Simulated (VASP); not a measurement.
Write the native input for VASP 6.6.1 that does the following.

| Quantity | Value |
| --- | --- |
| Task | single point |
| Functional | HSE06 |
| Potentials or basis | VASP PAW PBE potentials, release 64 (Si, C) |
| Cutoff | 450 eV |
| k mesh | 2 × 2 × 2 |
| Occupations | gaussian, width 0.03 eV |
| Spin | collinear spin, ferromagnetic start |
| Starting moments | [0.0, 0.0, 0.0, 0.0, 0.0, 0.0, 0.0, 0.0, 0.0, 0.0, 0.0, 0.25, 0.25, 0.25, 0.0, 0.0, 0.0, 0.0, 0.0, 0.25, 0.0, 0.0, 0.0] μB |
| Fixed moment | 1 μB |
| Dq | -1 |
| Grid for exact exchange (PRECFOCK) | Fast |
| Screening parameter | 0.2 1/A |
| Further INCAR settings | LREAL = Auto; ALGO = Damped; EDIFF = 0.0001; NBANDS = 67; ISYM = -1; NELECT = 93.0 |

The system is Si11C12 (a cell with a defect).

```
CELL_PARAMETERS angstrom
0.00000 6.53700 6.53700
4.35800 0.00000 4.35800
4.35800 4.35800 0.00000
ATOMIC_POSITIONS crystal
Si 0.99889 0.99801 0.50319
Si 0.99870 0.50115 0.00067
Si 0.99849 0.50058 0.50362
Si 0.33316 0.00024 0.00197
Si 0.33486 0.99984 0.49881
Si 0.33474 0.49714 0.00183
Si 0.33354 0.49896 0.50103
Si 0.67400 0.99770 0.99953
Si 0.66908 0.00005 0.49711
Si 0.66894 0.49499 0.00242
Si 0.66867 0.49810 0.50044
C 0.09068 0.13686 0.13888
C 0.09128 0.13475 0.59328
C 0.09116 0.59050 0.13789
C 0.08344 0.62410 0.62688
C 0.42579 0.11907 0.12088
C 0.41619 0.12401 0.62806
C 0.41607 0.62652 0.12600
C 0.41831 0.62338 0.62530
C 0.73381 0.13315 0.13526
C 0.75112 0.12353 0.62540
C 0.75091 0.62356 0.12582
C 0.74924 0.62503 0.62749
```

These files were run (other wordings do the same):

POSCAR

```
Si11C12                                 
1.0
    0.0000000000      6.5370000000      6.5370000000
    4.3580000000      0.0000000000      4.3580000000
    4.3580000000      4.3580000000      0.0000000000
  Si              C             
    11    12
Direct
     0.9988861407971126    0.9980134292454452    0.5031942178552392
     0.9987007761509887    0.5011499405191933    0.0006723321013525
     0.9984894188628699    0.5005821162165772    0.5036183834144750
     0.3331607711701792    0.0002352811500779    0.0019724351656053
     0.3348603536342692    0.9998433157007723    0.4988133099672482
     0.3347369139848931    0.4971375650519236    0.0018276147367643
     0.3335364470055218    0.4989560160376689    0.5010266354445807
     0.6739998156951537    0.9977021863981149    0.9995263657844443
     0.6690781415759535    0.0000508133168391    0.4971109267986283
     0.6689361145507107    0.4949874329188338    0.0024174971472066
     0.6686744479864652    0.4980975160917067    0.5004351508128150
     0.0906815811621500    0.1368552257181153    0.1388798930634270
     0.0912784011905461    0.1347509558228836    0.5932796532967965
     0.0911620440745027    0.5905009742489743    0.1378893706390449
     0.0834396173351469    0.6240991705677814    0.6268766725851310
     0.4257948377936362    0.1190725941115141    0.1208824230191342
     0.4161851185974376    0.1240141787440250    0.6280608569399632
     0.4160712052559084    0.6265167926381754    0.1259972266827347
     0.4183106078287826    0.6233781621163078    0.6253009896696572
     0.7338056358596313    0.1331542110160134    0.1352598779978282
     0.7511238684434798    0.1235291273262604    0.6254001787618085
     0.7509087007429185    0.6235581319385802    0.1258203327661502
     0.7492410403017481    0.6250308631042079    0.6274856553499744
```

INCAR.step1

```
PREC = Accurate ; ENCUT = 450
EDIFF = 1E-5 ; ISMEAR = 0
SIGMA = 0.03 ; LREAL = Auto
LASPH = T ; NELM = 70
ALGO = Normal ; ISIF = 2
LWAVE = T ; LCHARG = F
ISPIN = 2 ; MAGMOM = 0 0 0 0 0 0 0 0 0 0 0 0.25 0.25 0.25 0 0 0 0 0 0.25 0 0 0
LORBIT = 11 ; NUPDOWN = 1
NBANDS = 67 ; NELECT = 93.0
ISYM = -1 ; TIME = 0.4
NKRED = 2 ; GGA = PE
KPAR = 2
```

INCAR.step2

```
PREC = Accurate ; ENCUT = 450
EDIFF = 1E-4 ; ISMEAR = 0
SIGMA = 0.03 ; LREAL = Auto
LASPH = T ; NELM = 70
ALGO = Damped ; ISIF = 2
LWAVE = F ; LCHARG = F
ISPIN = 2 ; MAGMOM = 0 0 0 0 0 0 0 0 0 0 0 0.25 0.25 0.25 0 0 0 0 0 0.25 0 0 0
LORBIT = 11 ; NUPDOWN = 1
GGA = PE ; LHFCALC = T
HFSCREEN = 0.2 ; PRECFOCK = Fast
NBANDS = 67 ; NELECT = 93.0
ISYM = -1 ; TIME = 0.4
NKRED = 2 ; ISTART = 1
KPAR = 2
```

KPOINTS

```
regular mesh
0
Gamma
  2 2 2
```

Potentials or basis: VASP PAW PBE potentials, release 64 (Si, C).

Command:

```bash
$ cat potpaw_PBE.64/Si/POTCAR potpaw_PBE.64/C/POTCAR > POTCAR
$ cp INCAR.step1 INCAR
$ mpirun -np 4 vasp_std > vasp.out
$ cp INCAR.step2 INCAR
$ mpirun -np 4 vasp_std > vasp.out
```

It gave:

* Largest force: 0.342 eV/Å
* Net moment: 1.00 μB per cell
* Site moments: Si -0.00, +0.01, -0.01; C +0.01, +0.10, +0.11, +0.00, +0.04, +0.02, +0.26 μB
* Valence electrons inside the program's atomic spheres: Si 1.74, 1.72, 1.75, 1.73; C 2.47, 2.57, 2.55, 2.56, 2.52

Caveat: the k mesh is coarse (spacing up to 0.62 Å⁻¹), so the values aren't converged, least of all with exact exchange; the PAW data sets were made with another functional, which shifts forces and pressure a little; the total moment is fixed, so each spin has its own Fermi level.

Wall time 15 min on 4 MPI ranks on AMD EPYC 7R43 64-Core Processor (Zen 3), on a shared host, peak memory 0.58 GiB a rank.
